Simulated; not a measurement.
**CaSe: the effect of target pressure**

CaSe:

```
Se Ca
1.0
     0.00000    2.95600    2.95600
     2.95600    0.00000    2.95600
     2.95600    2.95600    0.00000
Se Ca
1 1
Direct
  0.50000 0.50000 0.50000
  0.00000 0.00000 0.00000
```

Alike in all runs:

```yaml
Program: an electronic-structure code
Task: relaxation of cell and atoms
Functional: PBEsol
Potentials_or_basis: all-electron LAPW, scalar-relativistic
Basis_error_allowed: 0.001 eV/atom
k_mesh: 8 × 8 × 8
Occupations: fermi-dirac, width 0.05 eV
Spin: no spin polarisation
```

Each run relaxes the cell or the atoms first.

| target pressure | relaxed volume (Å³/atom) | gap on the mesh (eV) |
| --- | --- | --- |
| 0 GPa | 25.27 | 1.88 |
| 5 GPa | 23.30 | 1.64 |
| 10 GPa | 21.90 | 1.43 |
| 20 GPa | 19.95 | 1.06 |
| 30 GPa | ? | ? |

**Question.** What does the run with target pressure 30 GPa give?

**Answer.** Relaxed volume 18.59 Å³/atom; gap on the mesh 0.72 eV.

Worked out: In Murnaghan's law V^(-B') rises as a straight line in P. The other rows fit best with B' = 3.7, V0 = 25.27 Å³/atom and B0 = 53 GPa, which gives 18.62 Å³/atom at 30 GPa, against the run's 18.59. A parabola through the other rows of the gap on the mesh, of slope -0.0242 eV per GPa there, extrapolates to 0.78 eV, against the run's 0.72.

Caveats: the volume moved by over 15 % (some runs).

A k mesh can miss the band edges.

Run times: 5 timed runs behind this (PBEsol cell relaxation; inputs of 2 atoms) took 13 to 19 s of wall time each (median 17 s), on one thread of Intel Xeon Platinum 8375C (Ice Lake). Launch command: `dft run input.yaml --threads 1 --pin off --max-ram 3072MiB --backend cpu --events-out ev --progress --plain --runs-dir out`. The hosts were shared, so the times are rough. The program was a development build.
